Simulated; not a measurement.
# YHg (Pm-3m): further runs, part 2 of 2

## Step 6: Relaxation of cell and atoms, revPBE

input.yaml

```yaml
crystal:
  lattice:
    - [3.68, 0.0, 0.0]
    - [0.0, 3.68, 0.0]
    - [0.0, 0.0, 3.68]
  atoms:
    - { symbol: Hg, position: [0.0, 0.0, 0.0] }
    - { symbol: "Y", position: [0.5, 0.5, 0.5] }
kpoints:
  mp_grid: { grid: [7, 7, 7] }
scf:
  occupations: { method: fermi_dirac, width: 0.05 }
hamiltonian:
  xc: revpbe
  pseudopotentials: { kind: all_electron, lapw: { basis_error: 0.001 } }
output:
  forces: true
  stress: true
relax:
  f_tol: 0.01
  max_steps: 60
  cell: {}
```

Potentials or basis: all-electron LAPW, scalar-relativistic.

Run with:

```sh
dft run input.yaml --threads 1 --pin off --max-ram 3072MiB --backend cpu --events-out ev --progress --plain --runs-dir out
```

The program printed:

```text
Warning: RAYON_NUM_THREADS=1 ignored (pool sized by the plan → 1); use --threads N
The last accepted step is kept in <dir> (removed where the run ends without a failure and the disk answers)
LAPW: plane waves up to 7.105 Å⁻¹, error target 1.0e-3 eV per atom; small_component_spin mean_spin; Y in spheres of 1.483 Å, 27 of its electrons in bands, Dirac shells []; Hg in spheres of 1.609 Å, 34 of its electrons in bands, Dirac shells [] (how accurate: hamiltonian.pseudopotentials.lapw.basis_error, Limitations)
Engine: dft, aarch64-unknown-linux-gnu
Pseudopotentials: kind: all_electron
Pseudopotential: Hg, LAPW, valence charge 34, lapw/all_electron/scalar/gaussian/Hg, Koelling and Harmon's equation, gaussian nucleus
Pseudopotential: Y, LAPW, valence charge 27, lapw/all_electron/scalar/gaussian/Y, Koelling and Harmon's equation, gaussian nucleus
Functional definition: revPBE
  parameter kappa = 1.245
  parameter beta = 0.06672455060314922
  exchange = pbe_x(kappa = kappa, mu = beta*pi^2/3)
  correlation = pbe_c(beta = beta)
Crystal: 2 atoms, lattice volume = 49.836 Å³
Basis set: ecut = 192.34188063575894 eV, 305 PW (Γ), exchange–correlation at level 2
Bands: 37, of which v1, the nominal top of the filled ones, is band 31 counted from 1 (30 counted from 0)
Symmetry: 48 space group operations
Space group: Pm-3m (ITA 221), of the structure as read, at distance tolerance 3.7e-5 Å
k-points: 20 of 343
Non-local potential: Hg, projectors of the file, none
Non-local potential: Y, projectors of the file, none
Initial density: superposition of atomic densities (chi_scale 0.1, normalization cell, long waves kept (reshape's long-wave potential 0.00 eV rms))
Initial wavefunctions: plane waves of lowest kinetic energy (no species holds an atomic orbital)
Functional: x = revpbe(κ = 1.245, μ = 0.2195149727645171), c = pbe(β = 0.06672455060314922)
iter 1 solved again at ethr=1.50e-4 eV; its pass at ethr=1.00e-1 eV (dr2=9.16e-2 eV) is discarded
SCF iter   1: F=—  HF=-625965.713855 eV  |F-HF|=—  |Δ(HF+E_count)|=         —  Δρ=1.44e-2  dr2=9.17e-2  ethr=1.50e-4  ⟨swp⟩=2.9  Hψ=4520  notcnv=0
preconditioner: auto → Kerker (q_TF=auto, 2.822 Å⁻¹)  [metal: Δε(μ)=0.031 eV  Ē_g=14.045 eV  σ=0.050 eV  W_gap=0.16  n_scr=18 (ndim 8)  ℏωp=24.1 eV  f_vac=0.000  D(μ)=2.03/eV (n_scr^D=18)]
SCF iter   2: F=—  HF=-625965.446877 eV  |F-HF|=—  |Δ(HF+E_count)|=   2.67e-1  Δρ=9.26e-3  dr2=8.84e-2  ethr=1.50e-4  ⟨swp⟩=3.0  Hψ=2461  notcnv=0
preconditioner: auto → Resta (q_TF=auto, 2.822 Å⁻¹)  ε∞=3.7  [insulator: Δε(μ)=0.272 eV  Ē_g=14.783 eV  σ=0.050 eV  W_gap=0.83  n_scr=18 (ndim 8)  ℏωp=24.1 eV  f_vac=0.000  D(μ)=0.99/eV (n_scr^D=6)  ε∞_Penn≈3.7]
SCF iter   3: F=—  HF=-625965.375979 eV  |F-HF|=—  |Δ(HF+E_count)|=   7.09e-2  Δρ=6.20e-3  dr2=2.86e-2  ethr=1.45e-4  ⟨swp⟩=2.0  Hψ=2262  notcnv=0
SCF iter   4: F=—  HF=-625965.376499 eV  |F-HF|=—  |Δ(HF+E_count)|=   5.20e-4  Δρ=2.18e-3  dr2=4.03e-3  ethr=4.69e-5  ⟨swp⟩=2.0  Hψ=2177  notcnv=0
iter 5 solved again at ethr=6.56e-7 eV; its pass at ethr=6.61e-6 eV (dr2=4.00e-4 eV) is discarded
SCF iter   5: F=—  HF=-625965.376856 eV  |F-HF|=—  |Δ(HF+E_count)|=   3.57e-4  Δρ=7.04e-4  dr2=3.99e-4  ethr=6.56e-7  ⟨swp⟩=2.0  Hψ=3724  notcnv=0
SCF iter   6: F=—  HF=-625965.376923 eV  |F-HF|=—  |Δ(HF+E_count)|=   6.67e-5  Δρ=1.12e-4  dr2=7.05e-6  ethr=6.54e-7  ⟨swp⟩=2.9  Hψ=2233  notcnv=0
SCF iter   7: F=—  HF=-625965.376914 eV  |F-HF|=—  |Δ(HF+E_count)|=   8.68e-6  Δρ=4.12e-5  dr2=9.83e-7  ethr=1.16e-8  ⟨swp⟩=2.8  Hψ=2226  notcnv=0
SCF iter   8: F=—  HF=-625965.376914 eV  |F-HF|=—  |Δ(HF+E_count)|=   4.14e-7  Δρ=1.79e-5  dr2=1.98e-7  ethr=1.61e-9  ⟨swp⟩=2.0  Hψ=2201  notcnv=0
SCF iter   9: F=-625965.376914 eV  HF=-625965.376914 eV  |F-HF|=0.00e0  |Δ(HF+E_count)|=   1.89e-8  Δρ=2.05e-6  dr2=3.46e-9  ethr=3.24e-10  ⟨swp⟩=2.0  Hψ=2201  notcnv=0
SCF 1 converged in 9 iterations: F = -625965.376914 eV  dr2 = 3.46e-9
[... 21 lines left out ...]
preconditioner: auto → Resta (q_TF=auto, 2.791 Å⁻¹)  ε∞=5.6  [insulator: Δε(μ)=0.209 eV  Ē_g=9.161 eV  σ=0.050 eV  W_gap=0.73  n_scr=18 (ndim 8)  ℏωp=19.7 eV  f_vac=0.000  D(μ)=1.37/eV (n_scr^D=6)  ε∞_Penn≈5.6]
[... 6 lines left out ...]
SCF 3 converged in 6 iterations: F = -625965.416637 eV  dr2 = 4.03e-8
relax step   3: F+E_penalty+E_count = -625965.41663734 eV  Δ(F+E_penalty+E_count) = -1.256e-2 eV  max|allowed force component| = 2.876e-31 eV/Å  Δτ_max = 0.0000 Å  P = -0.236 GPa  Ω = 53.182 Å³  (6 SCF iters, accepted)
Crystal: 2 atoms, lattice volume = 52.983 Å³
Basis set: ecut = 184.64863278661153 eV, 305 PW (Γ), exchange–correlation at level 2
iter 1 solved again at ethr=4.41e-8 eV; its pass at ethr=1.00e-1 eV (dr2=2.69e-5 eV) is discarded
SCF iter   1: F=—  HF=-625965.416804 eV  |F-HF|=—  |Δ(HF+E_count)|=         —  Δρ=1.15e-4  dr2=1.94e-5  ethr=4.41e-8  ⟨swp⟩=4.5  Hψ=3736  notcnv=0
preconditioner: auto → Resta (q_TF=auto, 2.793 Å⁻¹)  ε∞=3.7  [insulator: Δε(μ)=0.221 eV  Ē_g=14.281 eV  σ=0.050 eV  W_gap=0.75  n_scr=18 (ndim 8)  ℏωp=23.4 eV  f_vac=0.000  D(μ)=1.28/eV (n_scr^D=6)  ε∞_Penn≈3.7]
iter 2 solved again at ethr=2.17e-9 eV; its pass at ethr=3.17e-8 eV (dr2=1.32e-6 eV) is discarded
SCF iter   2: F=—  HF=-625965.416791 eV  |F-HF|=—  |Δ(HF+E_count)|=   1.29e-5  Δρ=3.09e-5  dr2=1.32e-6  ethr=2.17e-9  ⟨swp⟩=2.0  Hψ=3722  notcnv=0
SCF iter   3: F=—  HF=-625965.416790 eV  |F-HF|=—  |Δ(HF+E_count)|=   6.72e-7  Δρ=2.77e-5  dr2=1.14e-6  ethr=2.17e-9  ⟨swp⟩=2.0  Hψ=2201  notcnv=0
SCF iter   4: F=—  HF=-625965.416790 eV  |F-HF|=—  |Δ(HF+E_count)|=   2.36e-7  Δρ=1.39e-5  dr2=2.80e-7  ethr=1.87e-9  ⟨swp⟩=2.0  Hψ=2201  notcnv=0
SCF iter   5: F=-625965.416790 eV  HF=-625965.416790 eV  |F-HF|=2.10e-9  |Δ(HF+E_count)|=   1.70e-8  Δρ=3.13e-6  dr2=1.08e-8  ethr=4.60e-10  ⟨swp⟩=2.0  Hψ=2201  notcnv=0
SCF 4 converged in 5 iterations: F = -625965.416790 eV  dr2 = 1.08e-8
relax step   4: F+E_penalty+E_count = -625965.41678976 eV  Δ(F+E_penalty+E_count) = -1.524e-4 eV  max|allowed force component| = 1.972e-31 eV/Å  Δτ_max = 0.0000 Å  P = -0.008 GPa  Ω = 52.983 Å³  (5 SCF iters, accepted)
iter 1 solved again at ethr=3.30e-12 eV; its pass at ethr=1.00e-1 eV (dr2=2.01e-9 eV) is discarded
SCF iter   1: F=—  HF=-625965.416790 eV  |F-HF|=—  |Δ(HF+E_count)|=         —  Δρ=2.24e-6  dr2=4.41e-9  ethr=9.00e-12 (applied; sched 3.30e-12)  ⟨swp⟩=6.8  Hψ=4519  notcnv=0
preconditioner: auto → Resta (q_TF=auto, 2.793 Å⁻¹)  ε∞=3.7  [insulator: Δε(μ)=0.222 eV  Ē_g=14.284 eV  σ=0.050 eV  W_gap=0.75  n_scr=18 (ndim 8)  ℏωp=23.4 eV  f_vac=0.000  D(μ)=1.28/eV (n_scr^D=6)  ε∞_Penn≈3.7]
SCF iter   2: F=-625965.416787 eV  HF=-625965.416787 eV  |F-HF|=1.40e-9  |Δ(HF+E_count)|=   2.23e-6  Δρ=1.96e-6  dr2=4.36e-9  ethr=7.22e-12 (applied; sched 3.30e-12)  ⟨swp⟩=3.0  Hψ=2423  notcnv=0
SCF 5 converged in 2 iterations: F = -625965.416787 eV  dr2 = 4.36e-9
relax step   5: F+E_penalty+E_count = -625965.41678747 eV  Δ(F+E_penalty+E_count) = +2.293e-6 eV  max|allowed force component| = 4.766e-31 eV/Å  Δτ_max = 0.0000 Å  P = -0.008 GPa  Ω = 52.983 Å³  stress off target by 8.24e-3 GPa  SCF on the basis re-selected at this cell (its energy is not comparable with the rows above)  (2 SCF iters)
basis re-selected at this cell: Δ(F+E_penalty+E_count) = +2.293e-6 eV, ΔP = -0.000 GPa vs the last step (what re-selecting the basis moved, after the strain that the cell walked since its last selection, with what the two solves' SCF thresholds leave and, on support functions, any second-order correction that the steps lacked; it is no measure of the basis error at this ecutwfc). This SCF's stress stands 8.24e-3 GPa from its target on what of the cell is left free (relax.cell.stress_tol is 5.00e-2 GPa) and its largest allowed force component is 4.77e-31 eV/Å (relax.f_tol is 1.00e-2 eV/Å): within both
SCF converged after 2 iterations
Free energy (F): -625965.416787 eV
Harris-Foulkes:  -625965.416787 eV  (|F-HF|=1.40e-9)
Internal energy: -625965.404290 eV  (E = F + TS)
E sigma→0 (E₀):  -625965.410539 eV
Entropy (-TS):   -0.012497 eV (-6.249 meV/atom)
Fermi energy:    15.331932 eV
--- Per-component energies (eV) ---
  E_band       = -4453.478454
  E_kinetic    = 705757.372522
  E_xc         = -13135.851313
  E_electrostatic = -1318586.925499  (all electrons and nuclei)
  E_smearing   = -0.012497  (= −TS)
  E_closure    = 0.000000  (closes the sum)
  E_atoms      = -625960.259175  (free atoms, spherical and without spin; not in F)
  Σ components = -625965.416787   (vs F -625965.416787, Δ=0.00e0)
  Basis errors (estimates in eV, not in F): energy 2.4e-4 per atom: plane waves 1.9e-4 (1.0e-4 summed), levels above the bands 1.3e-39, relativity 3.0e-8, radial functions 4.1e-5, core shells 2.2e-7; eigenvalues (radial functions only) 9.9e-7; not estimated: angular momenta, meshes, grids; target (lapw.basis_error) 1.0e-3; muffin-tin radii Y 1.513 Å, Hg 1.642 Å
--- Forces (eV/Å), atoms counted from 1 ---
  atom   1  Hg    -0.00000000    -0.00000000     0.00000000
  atom   2  Y      0.00000000     0.00000000     0.00000000
  max |Σ_I F_I| component: 7.56e-31 eV/Å
--- Stress (GPa, compression-positive) ---
       -0.008242       0.000000      -0.000000
        0.000000      -0.008242       0.000000
       -0.000000       0.000000      -0.008242
  P = ⅓ Tr σ = -0.0082 GPa (-0.082 kbar)
--- Relaxed structure (4 steps of the walk, 4 accepted, 1 SCFs on fresh bases) ---
  F+E_penalty+E_count = -625965.41678747 eV   max|allowed force component| = 4.766e-31 eV/Å   (the final SCF, on the basis selected at the relaxed cell)
  cell:  # Å, volume = 52.9828 Å³
    - [3.755879925696531, -9.30866139787164e-34, -1.6049416203226962e-35]
    - [-1.701238117542058e-33, 3.755879925696531, 0.0]
    - [-1.4444474582904269e-34, 0.0, 3.755879925696531]
  atoms:
    - { symbol: Hg, position: [1.0903136007647465e-36, -2.180627201526518e-36, -6.197715269779003e-50] }
    - { symbol: Y, position: [0.5, 0.5, 0.5] }
```

It took 23 s on 1 thread of Arm Neoverse V2, shared host; peak memory 0.29 GiB.

Results:

- Free energy: -625965.4168 eV
- Relaxed volume: 26.49 Å³/atom
- Relaxed cell: a = 3.756 Å, b = 3.756 Å, c = 3.756 Å, α = 90.00°, β = 90.00°, γ = 90.00°
- Space group after relaxing (to 0.05 Å): Pm-3m (No. 221)
- Energy gained by relaxing: 19.9 meV/atom
- Ionic steps: 5
- Pressure after relaxing: 0.0 GPa

Step by step:
```csv
step,energy change (eV),largest force (eV/Å),volume (Å³)
1,0.0000,0.0000,49.84
2,-0.0272,0.0000,54.92
3,-0.0397,0.0000,53.18
4,-0.0399,0.0000,52.98
5,-0.0399,0.0000,52.98
```

Final structure:
```xyz
2
Lattice="3.7559 0.0000 0.0000 0.0000 3.7559 0.0000 0.0000 0.0000 3.7559" Properties=species:S:1:pos:R:3 pbc="T T T"
Hg    0.0000    0.0000    0.0000
Y     1.8779    1.8779    1.8779
```

## Step 7: Relaxation of cell and atoms, BLYP

Changes to input.yaml since step 6:

```diff
@@ -13,3 +13,3 @@
 hamiltonian:
-  xc: revpbe
+  xc: blyp
   pseudopotentials: { kind: all_electron, lapw: { basis_error: 0.001 } }
```

Run with:

```sh
dft run input.yaml --threads 1 --pin off --max-ram 3072MiB --backend cpu --events-out ev --progress --plain --runs-dir out
```

Run time: 23 s. Hardware: 1 thread of Arm Neoverse V2, shared host; peak memory 0.28 GiB.

It converged, with:

| Property | Result |
| --- | --- |
| Free energy | -625990.1293 eV |
| Relaxed volume | 27.08 Å³/atom |
| Relaxed cell | a = 3.783 Å, b = 3.783 Å, c = 3.783 Å, α = 90.00°, β = 90.00°, γ = 90.00° |
| Space group after relaxing (to 0.05 Å) | Pm-3m (No. 221) |
| Energy gained by relaxing | 37.8 meV/atom |
| Ionic steps | 5 |
| Pressure after relaxing | 0.0 GPa |

Step by step:
```
step  energy change (eV)  largest force (eV/Å)  volume (Å³)
   1              0.0000                0.0000        49.84
   2             -0.0513                0.0000        57.02
   3             -0.0751                0.0000        54.62
   4             -0.0757                0.0000        54.16
   5             -0.0757                0.0000        54.16
```

Final structure:
```yaml
crystal:
  lattice:
    - [3.78344, 0.00000, 0.00000]
    - [0.00000, 3.78344, 0.00000]
    - [0.00000, 0.00000, 3.78344]
  atoms:
    - { symbol: Hg, position: [0.00000, 0.00000, 0.00000] }
    - { symbol: Y, position: [0.50000, 0.50000, 0.50000] }
```

The run has no spin-orbit coupling, so splittings on Hg are missing. BLYP gives volumes clearly too large for solids.

## Step 8: The runs side by side

| level | pressure (GPa) | relaxed volume (Å³/atom) |
| --- | --- | --- |
| LDA | 0.0 | 23.81 |
| PBE | 0.0 | 25.87 |
| PBEsol | 0.0 | 24.62 |
| RPBE | 0.0 | 26.74 |
| revPBE | 0.0 | 26.49 |
| BLYP | 0.0 | 27.08 |

Alike in all rows: task relaxation of cell and atoms; potentials or basis all-electron LAPW, scalar-relativistic; no spin polarisation; cell relaxed; k mesh 7 × 7 × 7; smearing fermi-dirac 0.05 eV; basis error allowed 0.001 eV/atom.

Compare energies only between runs with the same functional and basis.
